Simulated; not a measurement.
The calculation used DFT PBE, scalar-relativistic, plane waves, PAW. All cells share a 420 eV cutoff and Γ-centred k meshes spaced at most 0.3 Å⁻¹ (0.19 for metals, 2π included).

These are static lattice energies at zero pressure. Only the structures computed here compete, so a lower one can exist. The k mesh leaves about 4 meV/atom of noise in metals. Spin–orbit coupling is left out. No run is spin-polarised.

5 distinct structures were compared, and only named types are asked about.

(1) Which is lower for MgAu, the rock salt or the zinc blende structure, and by how much?

(2) Which is lower for MgAu, the zinc blende or the caesium chloride structure, and by how much?

(3) Which is lower for MgAu, the rock salt or the caesium chloride structure, and by how much?

## Answers

(1) The rock salt structure, by 345 meV/atom. It takes 21.0 Å³/atom against 28.3.

(2) The caesium chloride structure, by 585 meV/atom. It takes 18.1 Å³/atom against 28.3.

(3) The caesium chloride structure, by 240 meV/atom. It takes 18.1 Å³/atom against 21.0.

Cost: 12 of the runs behind this (PBE cell relaxation) needed 5.7 s to 3.1 min of wall time each (median 30 s), on 1 to 4 threads of various Arm Neoverse and Intel Xeon processors (where recorded). Some hosts were shared, so the times are rough. The program was a development build.
